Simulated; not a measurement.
Input of a run:

input.yaml

```yaml
crystal:
  lattice:
    - [0.0, 2.3810671667, 2.3810671667]
    - [2.3810671667, 0.0, 2.3810671667]
    - [2.3810671667, 2.3810671667, 0.0]
  atoms:
    - { symbol: Mg, position: [0.0, 0.0, 0.0] }
    - { symbol: H, position: [0.25, 0.25, 0.25] }
    - { symbol: H, position: [0.75, 0.75, 0.75] }
hamiltonian:
  xc: pbesol
  pseudopotentials: { kind: paw }
kpoints:
  mp_grid: { grid: [10, 10, 10] }
scf:
  occupations: { method: fermi_dirac, width: 0.05 }
output:
  forces: true
  stress: true
  eigenvalues: true
relax:
  f_tol: 0.01
  max_steps: 40
  cell: { stress_tol: 0.05, p_target: 30.0 }
```

Potentials or basis: built-in PAW.

Run with:

```bash
$ dft run input.yaml --threads 2 --pin off --max-ram 5632MiB --backend cpu --events-out ev --progress --plain --runs-dir out
```

Question: Predict the space group after relaxing (to 0.05 Å).

Answer: Fm-3m (No. 225).

Question: What does it give for the band gap on the k mesh?

Answer: None (metal or under the smearing width).

The path:
```tsv
step	energy change (eV)	largest force (eV/Å)	volume (Å³)
1	0.0000	0.0000	27.00
2	0.0825	0.0000	23.24
3	0.4638	0.0000	19.85
4	0.5027	0.0000	19.63
5	0.4998	0.0000	19.65
6	0.5032	0.0000	19.65
7	0.5060	0.0000	19.63
8	0.5060	0.0000	19.63
```

Caveat: the volume moved by over 15 %; the plane-wave basis is chosen anew once the cell has moved, so the energies of steps on either side of that aren't comparable; the PAW data sets come from PBE, with cores solved anew for the run's functional, which leaves a small shift of forces and pressure.

Run time: the PBEsol cell relaxation behind this (3 atoms in its input) took 3.3 s of wall time on 2 threads of Arm Neoverse V2, with a peak memory of 0.27 GiB. The host was shared, and the program was a development build.
